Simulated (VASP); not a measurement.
# SrO (Fm-3m) in VASP: notebook

One crystal, SrO, is run at these levels: HSEsol, PBE, LDA, r2SCAN; tasks: electric field gradients, band structure.

All numbers are computed with VASP 6.6.1; they aren't measurements. Logs are shortened: lines on timing, memory, paths and dates and some standing lists are left out, and cuts for length are marked.

## Step 1: The structure

It takes space group Fm-3m (No. 225, cubic). Conventional cell: a = 5.133 Å, b = 5.133 Å, c = 5.133 Å, α = 90.00°, β = 90.00°, γ = 90.00°. Around Sr (site symmetry m-3m) lie 6 O at 2.57 Å. O (site symmetry m-3m) has 6 Sr at 2.57 Å as nearest neighbours.

## Step 2: Electric field gradients, HSEsol

POSCAR

```
SrO
1.0
    0.0000000000      2.5663000000      2.5663000000
    2.5663000000      0.0000000000      2.5663000000
    2.5663000000      2.5663000000      0.0000000000
Sr O
1 1
Direct
    0.5000000000      0.5000000000      0.5000000000
    0.0000000000      0.0000000000      0.0000000000
```

INCAR.step1

```
SYSTEM = SrO
PREC = Accurate ; ENCUT = 200
ISMEAR = -5 ; SIGMA = 0.05
LREAL = .False. ; LASPH = .True.
NELM = 80 ; ALGO = Normal
ISIF = 2 ; LWAVE = .True.
LCHARG = .False. ; NELMIN = 4
GGA = PE ; EDIFF = 1E-5
```

INCAR.step2

```
SYSTEM = SrO
PREC = Accurate ; ENCUT = 200
EDIFF = 1E-8 ; ISMEAR = -5
SIGMA = 0.05 ; LREAL = .False.
LASPH = .True. ; NELM = 80
ALGO = Normal ; ISIF = 2
LWAVE = .False. ; LCHARG = .False.
GGA = PS ; LHFCALC = .True.
HFSCREEN = 0.2 ; PRECFOCK = Fast
LEFG = .True. ; NELMIN = 4
ISTART = 1
```

KPOINTS

```
regular mesh
0
Gamma
  5 5 5
  0 0 0
```

Potentials or basis: VASP PAW PBE potentials, release 64 (Sr_sv, O_s).

Command:

```bash
cat potpaw_PBE.64/Sr_sv/POTCAR potpaw_PBE.64/O_s/POTCAR > POTCAR
cp INCAR.step1 INCAR
mpirun -np 1 vasp_std > vasp.out
cp INCAR.step2 INCAR
mpirun -np 1 vasp_std > vasp.out
```

OUTCAR:

```text
SYSTEM = SrO
   PREC = Accurate
   ENCUT = 200
   EDIFF = 1E-8
   ISMEAR = -5
   LREAL = .False.
   LASPH = .True.
   NELM = 80
   ISIF = 2
   GGA = PS
   LHFCALC = .True.
   HFSCREEN = 0.2
   PRECFOCK = Fast
   NELMIN = 4
   ISTART = 1

 ion  position               nearest neighbor table
   1  0.500  0.500  0.500-   2 2.57   2 2.57   2 2.57   2 2.57   2 2.57   2 2.57
   2  0.000  0.000  0.000-   1 2.57   1 2.57   1 2.57   1 2.57   1 2.57   1 2.57

  LATTYP: Found a face centered cubic cell.
 ALAT       =     5.1326000000

  Lattice vectors:

 A1 = (   0.0000000000,   2.5663000000,   2.5663000000)
 A2 = (   2.5663000000,   0.0000000000,   2.5663000000)
 A3 = (   2.5663000000,   2.5663000000,   0.0000000000)

Analysis of symmetry for initial positions (statically):
=====================================================================
 Subroutine PRICEL returns:
 Original cell was already a primitive cell.

 Routine SETGRP: Setting up the symmetry group for a
 face centered cubic supercell.

 Subroutine GETGRP returns: Found 48 space group operations
 (whereof 48 operations were pure point group operations)
 out of a pool of 48 trial point group operations.

The static configuration has the point symmetry O_h .

Analysis of symmetry for dynamics (positions and initial velocities):
=====================================================================
 Subroutine PRICEL returns:
 Original cell was already a primitive cell.

 Routine SETGRP: Setting up the symmetry group for a
 face centered cubic supercell.

 Subroutine GETGRP returns: Found 48 space group operations
 (whereof 48 operations were pure point group operations)
 out of a pool of 48 trial point group operations.

The dynamic configuration has the point symmetry O_h .

 Subroutine INISYM returns: Found 48 space group operations
 (whereof 48 operations are pure point group operations),
 and found     1 'primitive' translations

----------------------------------------------------------------------------------------

                                     Primitive cell

  volume of cell :      33.8028

  direct lattice vectors                    reciprocal lattice vectors
     0.000000000  2.566300000  2.566300000    -0.194833028  0.194833028  0.194833028
     2.566300000  0.000000000  2.566300000     0.194833028 -0.194833028  0.194833028
     2.566300000  2.566300000  0.000000000     0.194833028  0.194833028 -0.194833028

  length of vectors
     3.629296265  3.629296265  3.629296265     0.337460704  0.337460704  0.337460704

  position of ions in fractional coordinates (direct lattice)
     0.500000000  0.500000000  0.500000000
     0.000000000  0.000000000  0.000000000

  ion indices of the primitive-cell ions
   primitive index   ion index
                 1           1
                 2           2

----------------------------------------------------------------------------------------

 KPOINTS: regular mesh

Automatic generation of k-mesh.
 Grid dimensions read from file:
 generate k-points for:    5    5    5

 Generating k-lattice:

  Cartesian coordinates                     Fractional coordinates (reciprocal lattice)
    -0.038966606  0.038966606  0.038966606     0.200000000  0.000000000  0.000000000
     0.038966606 -0.038966606  0.038966606     0.000000000  0.200000000  0.000000000
     0.038966606  0.038966606 -0.038966606     0.000000000  0.000000000  0.200000000

  Length of vectors
     0.067492141  0.067492141  0.067492141

  Shift w.r.t. Gamma in fractional coordinates (k-lattice)
     0.000000000  0.000000000  0.000000000

 TETIRR: Found     24 inequivalent tetrahedra from      750

[... 31 lines left out ...]
   LSORBIT =      F    spin-orbit coupling
   LASPH  =      T    aspherical Exc in radial PAW
   ENCUT  =  200.0 eV  14.70 Ry    3.83 a.u.   4.18  4.18  4.18*2*pi/ulx,y,z
   NELM   =     80;   NELMIN=  4; NELMDL=  0     # of ELM steps
   EDIFF  = 0.1E-07   stopping-criterion for ELM
   LREAL  =      F    real-space projection
   EDIFFG = 0.1E-06   stopping-criterion for IOM
   NSW    =      0    number of steps for IOM
   IBRION =     -1    ionic relax: 0-MD 1-quasi-New 2-CG
   NFREE  =      0    steps in history (QN), initial steepest desc. (CG)
   ISIF   =      2    stress and relaxation
   ISYM   =      3    0-nonsym 1-usesym 2-fastsym
   POTIM  = 0.5000    time-step for ionic-motion
   TEBEG  =    0.0;   TEEND  =   0.0 temperature during run
   PSTRESS=    0.0 pullay stress
   NELECT =      16.0000    total number of electrons
   NUPDOWN=      -1.0000    fix difference up-down
   EMIN   =  10.00;   EMAX   =-10.00  energy-range for DOS
   EFERMI =   0.00;   METHOD = LEGACY
   ISMEAR =    -5;   SIGMA  =   0.05  broadening in eV -4-tet -1-fermi 0-gaus
   EFERMI_NEDOS =   21; number of points for ismear=-14 and -15
   IALGO  =     38    algorithm
   IMIX   =      1    mixing-type and parameters
     AMIX     =   0.40;   BMIX     =  1.00
     AMIX_MAG =   1.60;   BMIX_MAG =  1.00
  volume/ion in A,a.u.               =      16.90       114.06
  Fermi-wavevector in a.u.,A,eV,Ry     =   1.275843  2.410995 22.147245  1.627777
  Thomas-Fermi vector in A             =   2.408533
   LORBIT       =      0    0 simple, 1 ext, 2 COOP (PROOUT), +10 PAW based schemes
   GGA     = PS    functional components
   LHFCALC =     T    Hartree Fock is set to
   PRECFOCK=fast      Normal, Fast or Accurate (Low or Medium for compatibility)
   ENCUT4O =  -1.0   cutoff for four orbital integrals eV
   NKREDX  =     1    reduce k-point grid by
   NKREDY  =     1    reduce k-point grid by
   NKREDZ  =     1    reduce k-point grid by
   AEXX    =    0.2500 exact exchange contribution
   HFSCREEN=    0.2000 screening length (either q_TF or 0.3 A-1)
   HFSCREENC=   0.2000 screening length for correlation (either q_TF or 0.3 A-1)
   ENCUTFOCK=  -1.0 apply spherical cutoff to Coloumb kernel
   IVDW    =     0    specifies the selected vdW correction
   LEPSILON=     F    determine dielectric tensor
   LRPA    =     F    only Hartree local field effects (RPA)
 non-spin polarized calculation
 Fermi weights with tetrahedron method with Bloechl corrections
  energy-cutoff  :      200.00
  volume of cell :       33.80
 maximum number of plane-waves:       229
 NGX is ok and might be reduce to    18
  NGX = 10; NGY = 10; NGZ = 10

 number of electron      15.9999995 magnetization

 Free energy of the ion-electron system (eV)
  ---------------------------------------------------
  ext. energy  EPLUGINS =         0.00000000
  ---------------------------------------------------
  free energy    TOTEN  =       -14.61463108 eV

  energy without entropy =      -14.61463108  energy(sigma->0) =      -14.61463108

 E-fermi :   0.5952     XC(G=0):  -8.4594

 val. band max:        0.5786597110   @ k =   0.0000   0.0000   0.0000
 cond. band min:       5.5223651708   @ k =   0.4000   0.4000   0.0000
 fundamental gap:      4.9437054598
 Fermi energy:         0.5951587924

 k-point     1 :       0.0000    0.0000    0.0000
  band No.  band energies     occupation
      1     -33.5868      2.00000
      2     -15.9691      2.00000
      3     -13.9228      2.00000
      4     -13.9228      2.00000
      5     -13.9223      2.00000
      6       0.5765      2.00000
      7       0.5766      2.00000
      8       0.5787      2.00000
      9       6.0951      0.00000
     10       8.5048      0.00000
     11       8.5048      0.00000
     12       8.5049      0.00000
[... 121 lines left out ...]
 k-point    10 :      -0.4000    0.4000    0.2000
  band No.  band energies     occupation
      1     -33.3965      2.00000
      2     -16.6211      2.00000
      3     -14.5156      2.00000
      4     -14.4638      2.00000
      5     -13.5118      2.00000
      6      -0.6889      2.00000
      7      -0.1765      2.00000
      8       0.1765      2.00000
      9       7.4811      0.00000
     10       9.3291      0.00000
     11      11.2259      0.00000
     12      12.9874      0.00000

------------------------ aborting loop because EDIFF is reached ----------------------------------------

  FORCE on cell =-STRESS in cart. coord.  units (eV):
  Direction    XX          YY          ZZ          XY          YZ          ZX
  --------------------------------------------------------------------------------------
  -------------------------------------------------------------------------------------
  Total       -6.4257448     -6.4257448     -6.4257448     -0.0000000      0.0000000      0.0000000
  in kB     -304.5662597   -304.5662597   -304.5662597     -0.0000000      0.0000000      0.0000000
  external PRESSURE =    -304.5662597 kB  Pullay stress =       0.0000000 kB

 VOLUME and BASIS-vectors are now :
 -----------------------------------------------------------------------------
  energy-cutoff  :      200.00
  volume of cell :       33.80
      direct lattice vectors                 reciprocal lattice vectors
     0.000000000  2.566300000  2.566300000    -0.194833028  0.194833028  0.194833028
     2.566300000  0.000000000  2.566300000     0.194833028 -0.194833028  0.194833028
     2.566300000  2.566300000  0.000000000     0.194833028  0.194833028 -0.194833028

 POSITION                                       TOTAL-FORCE (eV/Angst)
 -----------------------------------------------------------------------------------
      2.56630      2.56630      2.56630         0.000000      0.000000      0.000000
      0.00000      0.00000      0.00000        -0.000000      0.000000     -0.000000
 -----------------------------------------------------------------------------------
    total drift:                               -0.000001      0.000000      0.000000

  FREE ENERGIE OF THE ION-ELECTRON SYSTEM (eV)
  ---------------------------------------------------
  free  energy   TOTEN  =       -14.6146310793 eV

  energy  without entropy=      -14.6146310793  energy(sigma->0) =      -14.61463108

 Electric field gradients (V/A^2)
---------------------------------------------------------------------
 ion       V_xx      V_yy      V_zz      V_xy      V_xz      V_yz
---------------------------------------------------------------------
   1       0.002    -0.002     0.001     0.092     0.017     0.190
   2       0.000    -0.000     0.000     0.029     0.014     0.047
---------------------------------------------------------------------

 Electric field gradients after diagonalization (V/A^2)
 (convention: |V_zz| > |V_xx| > |V_yy|)
----------------------------------------------------------------------
 ion       V_xx      V_yy      V_zz     asymmetry (V_yy - V_xx)/ V_zz
----------------------------------------------------------------------
   1      -0.206    -0.012     0.218       0.890
   2      -0.050    -0.012     0.062       0.608
----------------------------------------------------------------------

           NMR quadrupolar parameters

 Cq : quadrupolar parameter    Cq=e*Q*V_zz/h
 eta: asymmetry parameters     (V_yy - V_xx)/ V_zz
 Q  : nuclear electric quadrupole moment in mb (millibarn)
----------------------------------------------------------------------
 ion       Cq(MHz)       eta       Q (mb)
----------------------------------------------------------------------
   1       0.001       0.890       1.000
   2       0.000       0.608       1.000
----------------------------------------------------------------------
```

Run time: 98 s. Hardware: 1 thread of AMD EPYC 9R45 (Zen 5), shared host; peak memory 0.18 GiB.

The run converged, but a check on its numbers failed (symmetry, net force, bounds or a known fault of this set-up), so they aren't taken as properties of the crystal.

Caveat: the k mesh is coarse (spacing up to 0.42 Å⁻¹), so the values aren't converged, least of all with exact exchange; the cutoff lies under the usual one of these potentials, so the numbers hold a large basis-set error; the pressure on the cell as given is tens of GPa; the PAW data sets were made with another functional, which shifts forces and pressure a little; an odd mesh through Γ misses points on the zone boundary, where band edges often lie.

(Continued in part 2 of 2.)
